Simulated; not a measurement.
A relaxation computed with an electronic-structure code, from input to last step.

```yaml
crystal:
  lattice:
    - [2.5716102698, 1.4847198815, 4.6291646313]
    - [-2.5716102698, 1.4847198815, 4.6291646313]
    - [0.0, -2.969439763, 4.6291646313]
  atoms:
    - { symbol: Rh, position: [0.84918406, 0.84918406, 0.84918406] }
    - { symbol: Rh, position: [0.65081594, 0.65081594, 0.65081594] }
    - { symbol: Rh, position: [0.15081594, 0.15081594, 0.15081594] }
    - { symbol: Rh, position: [0.34918406, 0.34918406, 0.34918406] }
    - { symbol: O, position: [0.04986897, 0.45013103, 0.75] }
    - { symbol: O, position: [0.75, 0.04986897, 0.45013103] }
    - { symbol: O, position: [0.45013103, 0.75, 0.04986897] }
    - { symbol: O, position: [0.95013103, 0.54986897, 0.25] }
    - { symbol: O, position: [0.25, 0.95013103, 0.54986897] }
    - { symbol: O, position: [0.54986897, 0.25, 0.95013103] }
basis:
  ecutwfc: 420
kpoints:
  mp_grid: { grid: [6, 6, 6] }
hamiltonian:
  xc: pbe
scf:
  occupations: { method: gaussian, width: 0.1 }
  lower_state_search: "off"
output:
  forces: true
  stress: true
  eigenvalues: true
relax:
  adjacent_minimum: "off"
  f_tol: 0.04
  max_steps: 70
  cell: { stress_tol: 0.4 }
```

```bash
dft run input.yaml --threads 1 --pin off --max-ram 2560MiB --backend cpu --events-out ev --progress --plain --runs-dir out
```

These are results of DFT PBE, scalar-relativistic, plane waves, PAW, not measurements.

Of 4 frames 4 are shown, positions in Å and forces in eV/Å; the SCF threshold varies from step to step. Steps run on the plane waves of an earlier cell, with a Pulay correction in the pressure. The basis is chosen afresh for the last frame, the zero of the energies, and at times for earlier ones too; energy and pressure step there, also at an unchanged geometry.

```xyz
10
Lattice="2.5716 1.4847 4.6292 -2.5716 1.4847 4.6292 0.0000 -2.9694 4.6292" Properties=species:S:1:pos:R:3:forces:R:3 pbc="T T T" step=1 free_energy_over_end_meV_per_atom=3.93 pressure_GPa=5.39
Rh    0.0000    0.0000   11.7930    0.0000    0.0000    0.1464
Rh    0.0000    0.0000    9.0382    0.0000    0.0000   -0.1464
Rh    0.0000    0.0000    2.0945    0.0000    0.0000   -0.1464
Rh    0.0000    0.0000    4.8493    0.0000    0.0000    0.1464
O    -1.0293   -1.4847    5.7865    0.0536    0.0000    0.0000
O     1.8005   -0.1491    5.7865   -0.0268    0.0464    0.0000
O    -0.7711    1.6338    5.7865   -0.0268   -0.0464    0.0000
O     1.0293    1.4847    8.1010   -0.0536    0.0000    0.0000
O    -1.8005    0.1491    8.1010    0.0268   -0.0464    0.0000
O     0.7711   -1.6338    8.1010    0.0268    0.0464    0.0000
10
Lattice="2.5843 1.4920 4.6663 -2.5843 1.4920 4.6663 0.0000 -2.9841 4.6663" Properties=species:S:1:pos:R:3:forces:R:3 pbc="T T T" step=2 free_energy_over_end_meV_per_atom=1.15 pressure_GPa=0.90
Rh    0.0000    0.0000   11.8888    0.0000    0.0000    0.0071
Rh    0.0000    0.0000    9.1094    0.0000    0.0000   -0.0071
Rh    0.0000    0.0000    2.1100    0.0000    0.0000   -0.0071
Rh    0.0000    0.0000    4.8894    0.0000    0.0000    0.0071
O    -1.0367   -1.4920    5.8328    0.0320    0.0000    0.0000
O     1.8105   -0.1518    5.8328   -0.0160    0.0277    0.0000
O    -0.7738    1.6438    5.8328   -0.0160   -0.0277    0.0000
O     1.0367    1.4920    8.1660   -0.0320    0.0000    0.0000
O    -1.8105    0.1518    8.1660    0.0160   -0.0277    0.0000
O     0.7738   -1.6438    8.1660    0.0160    0.0277    0.0000
10
Lattice="2.5877 1.4940 4.6713 -2.5877 1.4940 4.6713 0.0000 -2.9880 4.6713" Properties=species:S:1:pos:R:3:forces:R:3 pbc="T T T" step=3 free_energy_over_end_meV_per_atom=1.23 pressure_GPa=0.00
Rh    0.0000    0.0000   11.9000    0.0000    0.0000    0.0295
Rh    0.0000    0.0000    9.1207    0.0000    0.0000   -0.0295
Rh    0.0000    0.0000    2.1138    0.0000    0.0000   -0.0295
Rh    0.0000    0.0000    4.8931    0.0000    0.0000    0.0295
O    -1.0361   -1.4940    5.8391   -0.0020    0.0000    0.0000
O     1.8119   -0.1503    5.8391    0.0010   -0.0018    0.0000
O    -0.7758    1.6443    5.8391    0.0010    0.0018    0.0000
O     1.0361    1.4940    8.1747    0.0020    0.0000    0.0000
O    -1.8119    0.1503    8.1747   -0.0010    0.0018    0.0000
O     0.7758   -1.6443    8.1747   -0.0010   -0.0018    0.0000
10
Lattice="2.5877 1.4940 4.6713 -2.5877 1.4940 4.6713 0.0000 -2.9880 4.6713" Properties=species:S:1:pos:R:3:forces:R:3 pbc="T T T" step=4 free_energy_over_end_meV_per_atom=0.00 pressure_GPa=0.17
Rh    0.0000    0.0000   11.9000    0.0000    0.0000    0.0285
Rh    0.0000    0.0000    9.1207    0.0000    0.0000   -0.0285
Rh    0.0000    0.0000    2.1138    0.0000    0.0000   -0.0285
Rh    0.0000    0.0000    4.8931    0.0000    0.0000    0.0285
O    -1.0361   -1.4940    5.8391   -0.0023    0.0000    0.0000
O     1.8119   -0.1503    5.8391    0.0011   -0.0020    0.0000
O    -0.7758    1.6443    5.8391    0.0011    0.0020    0.0000
O     1.0361    1.4940    8.1747    0.0023    0.0000    0.0000
O    -1.8119    0.1503    8.1747   -0.0011    0.0020    0.0000
O     0.7758   -1.6443    8.1747   -0.0011   -0.0020    0.0000
```

It took 74 s on 1 thread of AMD EPYC 7R43 64-Core Processor (Zen 3), with other jobs on the host, peak memory 0.54 GiB.

The k mesh is coarse.